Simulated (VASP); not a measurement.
# AgI (F-43m) in VASP: further runs, part 2 of 2

VASP 6.6.1. Earlier steps stand in the parts before.

## Step 5: Relaxation of cell and atoms, PBEsol+D4

File INCAR:

```
PREC = Accurate
ENCUT = 600
EDIFF = 1E-6
ISMEAR = -1
SIGMA = 0.05
LREAL = False
LASPH = True
NELM = 60
ALGO = Normal
ISIF = 3
LWAVE = False
LCHARG = False
GGA = PS
IVDW = 13
IBRION = 2
NSW = 60
EDIFFG = -0.02
```

File KPOINTS:

```
regular mesh
0
Gamma
  7 7 7
```

File POSCAR:

```
AgI
1.0
    0.0000000000      3.2365000000      3.2365000000
    3.2365000000      0.0000000000      3.2365000000
    3.2365000000      3.2365000000      0.0000000000
I Ag
1 1
Direct
    0.7500000000      0.7500000000      0.7500000000
    0.0000000000      0.0000000000      0.0000000000
```

Potentials or basis: VASP PAW PBE potentials, release 64 (I, Ag).

Command:

```
$ cat potpaw_PBE.64/I/POTCAR potpaw_PBE.64/Ag/POTCAR > POTCAR
$ mpirun -np 1 vasp_std > vasp.out
```

OUTCAR:

```text
PREC = Accurate
   ENCUT = 600
   EDIFF = 1E-6
   ISMEAR = -1
   LREAL = False
   LASPH = True
   NELM = 60
   ISIF = 3
   GGA = PS
   IVDW = 13
   IBRION = 2
   NSW = 60
   EDIFFG = -0.02

 ion  position               nearest neighbor table
   1  0.750  0.750  0.750-   2 2.80   2 2.80   2 2.80   2 2.80
   2  0.000  0.000  0.000-   1 2.80   1 2.80   1 2.80   1 2.80

  LATTYP: Found a face centered cubic cell.
 ALAT       =     6.4730000000

  Lattice vectors:

 A1 = (   0.0000000000,   3.2365000000,   3.2365000000)
 A2 = (   3.2365000000,   0.0000000000,   3.2365000000)
 A3 = (   3.2365000000,   3.2365000000,   0.0000000000)

Analysis of symmetry for initial positions (statically):
=====================================================================
 Subroutine PRICEL returns:
 Original cell was already a primitive cell.

 Routine SETGRP: Setting up the symmetry group for a
 face centered cubic supercell.

 Subroutine GETGRP returns: Found 24 space group operations
 (whereof 24 operations were pure point group operations)
 out of a pool of 48 trial point group operations.

The static configuration has the point symmetry T_d .

Analysis of symmetry for dynamics (positions and initial velocities):
=====================================================================
 Subroutine PRICEL returns:
 Original cell was already a primitive cell.

 Routine SETGRP: Setting up the symmetry group for a
 face centered cubic supercell.

 Subroutine GETGRP returns: Found 24 space group operations
 (whereof 24 operations were pure point group operations)
 out of a pool of 48 trial point group operations.

The dynamic configuration has the point symmetry T_d .

 Subroutine INISYM returns: Found 24 space group operations
 (whereof 24 operations are pure point group operations),
 and found     1 'primitive' translations

----------------------------------------------------------------------------------------

                                     Primitive cell
[... 87 lines left out ...]
   LREAL  =      F    real-space projection
   EDIFFG = -.2E-01   stopping-criterion for IOM
   NSW    =     60    number of steps for IOM
   IBRION =      2    ionic relax: 0-MD 1-quasi-New 2-CG
   NFREE  =      1    steps in history (QN), initial steepest desc. (CG)
   ISIF   =      3    stress and relaxation
   ISYM   =      2    0-nonsym 1-usesym 2-fastsym
   POTIM  = 0.5000    time-step for ionic-motion
   TEBEG  =    0.0;   TEEND  =   0.0 temperature during run
   PSTRESS=    0.0 pullay stress
   NELECT =      18.0000    total number of electrons
   NUPDOWN=      -1.0000    fix difference up-down
   EMIN   =  10.00;   EMAX   =-10.00  energy-range for DOS
   EFERMI =   0.00;   METHOD = LEGACY
   ISMEAR =    -1;   SIGMA  =   0.05  broadening in eV -4-tet -1-fermi 0-gaus
   EFERMI_NEDOS =   21; number of points for ismear=-14 and -15
   IALGO  =     38    algorithm
   IMIX   =      4    mixing-type and parameters
     AMIX     =   0.40;   BMIX     =  1.00
     AMIX_MAG =   1.60;   BMIX_MAG =  1.00
  volume/ion in A,a.u.               =      33.90       228.78
  Fermi-wavevector in a.u.,A,eV,Ry     =   1.052156  1.988286 15.062083  1.107032
  Thomas-Fermi vector in A             =   2.187227
   LORBIT       =      0    0 simple, 1 ext, 2 COOP (PROOUT), +10 PAW based schemes
   GGA     = PS    functional components
   LHFCALC =     F    Hartree Fock is set to
   AEXX    =    0.0000 exact exchange contribution
   IVDW    =    13    specifies the selected vdW correction
   LEPSILON=     F    determine dielectric tensor
   LRPA    =     F    only Hartree local field effects (RPA)
 conjugate gradient relaxation of ions
 non-spin polarized calculation
  energy-cutoff  :      600.00
  volume of cell :       67.80
 maximum number of plane-waves:      2281
 NGX is ok and might be reduce to    40
   NGX = 19   NGY = 19   NGZ = 19

--------------------------------------- Ionic step        1  -------------------------------------------

 number of electron      18.0000001 magnetization

 Free energy of the ion-electron system (eV)
  ---------------------------------------------------
  ext. energy  EPLUGINS =         0.00000000
  ---------------------------------------------------
  free energy    TOTEN  =        -5.45372203 eV

  energy without entropy =       -5.45372193  energy(sigma->0) =       -5.45372198

------------------------ aborting loop because EDIFF is reached ----------------------------------------

  DFT-D4 for vdW energy calculation

  Edisp (eV):   -0.42572
[... 71 lines left out ...]
--------------------------------------- Ionic step        3  -------------------------------------------

 number of electron      18.0000002 magnetization

 Free energy of the ion-electron system (eV)
  ---------------------------------------------------
  ext. energy  EPLUGINS =         0.00000000
  ---------------------------------------------------
  free energy    TOTEN  =        -5.44896064 eV

  energy without entropy =       -5.44896055  energy(sigma->0) =       -5.44896060

 E-fermi :   4.2130     XC(G=0):  -8.8714

 val. band max:        3.5804464207   @ k =   0.0000   0.0000   0.0000
 cond. band min:       4.7792516791   @ k =   0.0000   0.0000   0.0000
 fundamental gap:      1.1988052585
 Fermi energy:         4.2129761775

 k-point     1 :       0.0000    0.0000    0.0000
  band No.  band energies     occupation
      1      -9.5563      2.00000
      2      -0.9734      2.00000
      3      -0.9734      2.00000
      4      -0.9734      2.00000
      5       0.2622      2.00000
      6       0.2622      2.00000
      7       3.5804      1.99999
      8       3.5804      1.99999
      9       3.5804      1.99999
     10       4.7793      0.00002
     11       9.1584      0.00000
     12       9.1584      0.00000
     13       9.1584      0.00000
[... 335 lines left out ...]
  FREE ENERGIE OF THE ION-ELECTRON SYSTEM (eV)
  ---------------------------------------------------
  free  energy   TOTEN  =        -5.8914836415 eV

  energy  without entropy=       -5.8914835478  energy(sigma->0) =       -5.89148359

 reached required accuracy - stopping structural energy minimisation
```

OSZICAR:

```text
N       E                     dE             d eps       ncg     rms          rms(c)
DAV:   1     0.104175016294E+03    0.10418E+03   -0.86066E+03   520   0.132E+03
DAV:   2    -0.124387120321E+01   -0.10542E+03   -0.98866E+02   600   0.243E+02
DAV:   3    -0.551671355978E+01   -0.42728E+01   -0.42602E+01   635   0.509E+01
[... 22 lines left out ...]
DAV:   1    -0.545008399868E+01   -0.21986E-02   -0.18831E-02   525   0.162E+00    0.225E-01
DAV:   2    -0.544904031838E+01    0.10437E-02   -0.33670E-03   520   0.854E-01    0.760E-02
DAV:   3    -0.544897614414E+01    0.64174E-04   -0.16952E-04   525   0.959E-02    0.515E-02
DAV:   4    -0.544896113792E+01    0.15006E-04   -0.41788E-05   548   0.601E-02    0.149E-02
DAV:   5    -0.544896064461E+01    0.49331E-06   -0.41360E-06   530   0.234E-02
   3 F= -.58914836E+01 E0= -.58914836E+01  d E =-.120385E-01
```

CONTCAR:

```text
AgI
   1.00000000000000
    -0.0000000000000000    3.1936919594414337    3.1936919594414337
     3.1936919594414337   -0.0000000000000000    3.1936919594414337
     3.1936919594414337    3.1936919594414337   -0.0000000000000000
  I               Ag
     1     1
Direct
     0.7500000000000000    0.7500000000000000    0.7500000000000000
     0.0000000000000000    0.0000000000000000    0.0000000000000000

  0.00000000E+00  0.00000000E+00  0.00000000E+00
  0.00000000E+00  0.00000000E+00  0.00000000E+00
```

Wall time 28 s (1 thread of Intel Xeon 6975P-C (Granite Rapids), shared host); peak memory 0.24 GiB.

What came out:

```
Free energy                            : -5.8915 eV
Relaxed volume                         : 32.57 Å³/atom
Relaxed cell                           : a = 4.517 Å, b = 4.517 Å, c = 4.517 Å, α = 60.00°, β = 60.00°, γ = 60.00°
Space group after relaxing (to 0.05 Å) : F-43m (No. 216)
Energy gained by relaxing              : 6.0 meV/atom
Ionic steps                            : 3
Pressure after relaxing                : 0.0 GPa
Band gap on the k mesh                 : 1.20 eV, direct
Dispersion energy per atom             : -0.221 eV
```

Step by step:
```csv
step,energy change (eV),largest force (eV/Å),pressure (GPa),volume (Å³)
1,0.0000,0.0000,-1.37,67.80
2,-0.0120,0.0000,0.10,64.99
3,-0.0120,0.0000,0.01,65.15
```

Final structure:
```
I Ag
1.0
     0.00000    3.19369    3.19369
     3.19369    0.00000    3.19369
     3.19369    3.19369    0.00000
I Ag
1 1
Direct
  0.75000 0.75000 0.75000
  0.00000 0.00000 0.00000
```

Caveat: the PAW data sets were made with another functional, which shifts forces and pressure a little; spin-orbit coupling is left out, which moves the levels of the heavy elements. As with any semilocal functional, this PBEsol gap is likely too small.

## Step 6: Relaxation of cell and atoms, PBEsol+rVV10

INCAR: that of step 5 with these lines changed.

```diff
@@ -13,3 +13,6 @@
 GGA = PS
-IVDW = 13
+LUSE_VDW = True
+IVDW_NL = 2
+BPARAM = 20.0
+CPARAM = 0.0093
 IBRION = 2
```

KPOINTS is that of step 5.

POSCAR is that of step 5.

Potentials or basis: VASP PAW PBE potentials, release 64 (I, Ag).

Command:

```
$ cat potpaw_PBE.64/I/POTCAR potpaw_PBE.64/Ag/POTCAR > POTCAR
$ mpirun -np 1 vasp_std > vasp.out
```

OUTCAR:

```text
PREC = Accurate
   ENCUT = 600
   EDIFF = 1E-6
   ISMEAR = -1
   LREAL = False
   LASPH = True
   NELM = 60
   ISIF = 3
   GGA = PS
   IVDW_NL = 2
   BPARAM = 20.0
   IBRION = 2
   NSW = 60
   EDIFFG = -0.02

 ion  position               nearest neighbor table
   1  0.750  0.750  0.750-   2 2.80   2 2.80   2 2.80   2 2.80
   2  0.000  0.000  0.000-   1 2.80   1 2.80   1 2.80   1 2.80

  LATTYP: Found a face centered cubic cell.
 ALAT       =     6.4730000000

  Lattice vectors:

 A1 = (   0.0000000000,   3.2365000000,   3.2365000000)
 A2 = (   3.2365000000,   0.0000000000,   3.2365000000)
 A3 = (   3.2365000000,   3.2365000000,   0.0000000000)

Analysis of symmetry for initial positions (statically):
=====================================================================
 Subroutine PRICEL returns:
 Original cell was already a primitive cell.

 Routine SETGRP: Setting up the symmetry group for a
 face centered cubic supercell.

 Subroutine GETGRP returns: Found 24 space group operations
 (whereof 24 operations were pure point group operations)
 out of a pool of 48 trial point group operations.

The static configuration has the point symmetry T_d .

Analysis of symmetry for dynamics (positions and initial velocities):
=====================================================================
 Subroutine PRICEL returns:
 Original cell was already a primitive cell.

 Routine SETGRP: Setting up the symmetry group for a
 face centered cubic supercell.

 Subroutine GETGRP returns: Found 24 space group operations
 (whereof 24 operations were pure point group operations)
 out of a pool of 48 trial point group operations.

The dynamic configuration has the point symmetry T_d .

 Subroutine INISYM returns: Found 24 space group operations
 (whereof 24 operations are pure point group operations),
[... 170 lines left out ...]

  FREE ENERGIE OF THE ION-ELECTRON SYSTEM (eV)
  ---------------------------------------------------
  free  energy   TOTEN  =        -5.1509125401 eV

  energy  without entropy=       -5.1509124115  energy(sigma->0) =       -5.15091248

--------------------------------------- Ionic step        2  -------------------------------------------

 number of electron      18.0000003 magnetization

 Free energy of the ion-electron system (eV)
  ---------------------------------------------------
  ext. energy  EPLUGINS =         0.00000000
  ---------------------------------------------------
  free energy    TOTEN  =        -5.15465562 eV

  energy without entropy =       -5.15465550  energy(sigma->0) =       -5.15465556

 E-fermi :   3.9991     XC(G=0):  -8.8359

 val. band max:        3.3821803766   @ k =   0.0000   0.0000   0.0000
 cond. band min:       4.5486471382   @ k =   0.0000   0.0000   0.0000
 fundamental gap:      1.1664667616
 Fermi energy:         3.9990615777

 k-point     1 :       0.0000    0.0000    0.0000
  band No.  band energies     occupation
      1      -9.6610      2.00000
      2      -1.0662      2.00000
      3      -1.0662      2.00000
      4      -1.0662      2.00000
      5       0.1439      2.00000
      6       0.1439      2.00000
      7       3.3822      1.99999
      8       3.3822      1.99999
      9       3.3822      1.99999
     10       4.5486      0.00003
     11       8.9770      0.00000
     12       8.9770      0.00000
     13       8.9770      0.00000
[... 290 lines left out ...]
  band No.  band energies     occupation
      1      -9.2379      2.00000
      2      -1.0514      2.00000
      3      -0.7829      2.00000
      4      -0.5465      2.00000
      5       0.0693      2.00000
      6       0.2685      2.00000
      7       0.5021      2.00000
      8       1.1469      2.00000
      9       1.7703      2.00000
     10       7.7564      0.00000
     11       8.4729      0.00000
     12       9.8389      0.00000
     13      10.6623      0.00000

------------------------ aborting loop because EDIFF is reached ----------------------------------------

  FORCE on cell =-STRESS in cart. coord.  units (eV):
  Direction    XX          YY          ZZ          XY          YZ          ZX
  --------------------------------------------------------------------------------------
  -------------------------------------------------------------------------------------
  Total        0.0211851      0.0211851      0.0211851      0.0000000      0.0000000     -0.0000000
  in kB        0.5125365      0.5125365      0.5125365      0.0000000      0.0000000     -0.0000000
  external PRESSURE =       0.5125365 kB  Pullay stress =       0.0000000 kB

 VOLUME and BASIS-vectors are now :
 -----------------------------------------------------------------------------
  energy-cutoff  :      600.00
  volume of cell :       66.22
      direct lattice vectors                 reciprocal lattice vectors
    -0.000000000  3.211163131  3.211163131    -0.155706820  0.155706820  0.155706820
     3.211163131  0.000000000  3.211163131     0.155706820 -0.155706820  0.155706820
     3.211163131  3.211163131 -0.000000000     0.155706820  0.155706820 -0.155706820

 POSITION                                       TOTAL-FORCE (eV/Angst)
 -----------------------------------------------------------------------------------
      4.81674      4.81674      4.81674         0.000000      0.000000      0.000000
      3.21116      0.00000      3.21116        -0.000000     -0.000000     -0.000000
 -----------------------------------------------------------------------------------
    total drift:                                0.000000      0.000000      0.000000

  FREE ENERGIE OF THE ION-ELECTRON SYSTEM (eV)
  ---------------------------------------------------
  free  energy   TOTEN  =        -5.1546556230 eV

  energy  without entropy=       -5.1546554950  energy(sigma->0) =       -5.15465556

 reached required accuracy - stopping structural energy minimisation
```

OSZICAR:

```text
N       E                     dE             d eps       ncg     rms          rms(c)
DAV:   1     0.104290143198E+03    0.10429E+03   -0.86021E+03   520   0.132E+03
DAV:   2    -0.953301819633E+00   -0.10524E+03   -0.98674E+02   600   0.242E+02
DAV:   3    -0.521857180830E+01   -0.42653E+01   -0.42525E+01   635   0.508E+01
[... 15 lines left out ...]
DAV:   5    -0.515465590015E+01    0.27344E-04   -0.30416E-04   530   0.213E-01    0.165E-01
DAV:   6    -0.515466291002E+01   -0.70099E-05   -0.68779E-05   550   0.710E-02    0.546E-02
DAV:   7    -0.515465398858E+01    0.89214E-05   -0.58502E-05   565   0.124E-01    0.293E-02
DAV:   8    -0.515465620732E+01   -0.22187E-05   -0.11973E-05   560   0.272E-02    0.242E-02
DAV:   9    -0.515465562301E+01    0.58431E-06   -0.33616E-06   464   0.149E-02
   2 F= -.51546556E+01 E0= -.51546556E+01  d E =-.374308E-02
```

CONTCAR:

```text
AgI
   1.00000000000000
    -0.0000000000000000    3.2111631309572810    3.2111631309572810
     3.2111631309572810    0.0000000000000000    3.2111631309572810
     3.2111631309572810    3.2111631309572810   -0.0000000000000000
  I               Ag
     1     1
Direct
     0.7500000000000000    0.7500000000000000    0.7500000000000000
     0.0000000000000000    1.0000000000000000    0.0000000000000000

  0.00000000E+00  0.00000000E+00  0.00000000E+00
  0.00000000E+00  0.00000000E+00  0.00000000E+00
```

Wall time 2.2 min (1 thread of Intel Xeon 6975P-C (Granite Rapids), shared host); peak memory 0.47 GiB.

Results:

```yaml
Free_energy: -5.1547 eV
Relaxed_volume: 33.11 Å³/atom
Relaxed_cell: a = 4.541 Å, b = 4.541 Å, c = 4.541 Å, α = 60.00°, β = 60.00°, γ = 60.00°
Space_group_after_relaxing_to_0.05_Å: F-43m (No. 216)
Energy_gained_by_relaxing: 1.9 meV/atom
Ionic_steps: 2
Pressure_after_relaxing: 0.1 GPa
Band_gap_on_the_k_mesh: 1.17 eV, direct
```

The path:
```
step  energy change (eV)  largest force (eV/Å)  pressure (GPa)  volume (Å³)
   1              0.0000                0.0000           -0.77        67.80
   2             -0.0037                0.0000            0.05        66.22
```

Final structure:
```cif
data_structure
_symmetry_space_group_name_H-M 'P 1'
_symmetry_Int_Tables_number 1
_cell_length_a 4.5413
_cell_length_b 4.5413
_cell_length_c 4.5413
_cell_angle_alpha 60.000
_cell_angle_beta 60.000
_cell_angle_gamma 60.000
_cell_volume 66.22
loop_
_atom_site_label
_atom_site_type_symbol
_atom_site_fract_x
_atom_site_fract_y
_atom_site_fract_z
_atom_site_occupancy
I1 I 0.75000 0.75000 0.75000 1
Ag1 Ag 0.00000 0.00000 0.00000 1
```

Caveat: the PAW data sets were made with another functional, which shifts forces and pressure a little; spin-orbit coupling is left out, which moves the levels of the heavy elements. A hybrid or GW would open this gap; PBEsol tends to underestimate it.

## Step 7: The reference run

An earlier run on the cell as given: functional PBEsol; potentials or basis VASP PAW PBE potentials, release 64 (I, Ag); cutoff 520 eV; k mesh 7 × 7 × 7; occupations fermi-dirac, width 0.05 eV; no spin polarisation.

- Pressure: -0.4 GPa
- Band gap on the k mesh: 1.20 eV, direct

## Step 8: Overview

```csv
task,level,cell,cutoff (eV),ladder,gap on the mesh (eV),pressure (GPa),relaxed volume (Å³/atom)
relaxation of cell and atoms,PBEsol,relaxed,600,-,1.20,0.0,33.49
relaxation of cell and atoms,PBEsol+D3,relaxed,600,-,1.20,0.1,32.09
relaxation of cell and atoms,PBEsol+D3(BJ),relaxed,600,-,1.20,0.1,32.09
relaxation of cell and atoms,PBEsol+D4,relaxed,600,-,1.20,0.0,32.57
relaxation of cell and atoms,PBEsol+rVV10,relaxed,600,-,1.17,0.1,33.11
single point,PBEsol,as given,520,free,1.20,-0.4,-
```

Alike in all rows: potentials or basis VASP PAW PBE potentials, release 64 (I, Ag); no spin polarisation; k mesh 7 × 7 × 7; smearing fermi-dirac 0.05 eV.

Caveats: the PAW data sets were made with another functional, which shifts forces and pressure a little; spin-orbit coupling is left out, which moves the levels of the heavy elements.

Total energies depend on the potentials used, so only differences within one code and one set of settings carry meaning.
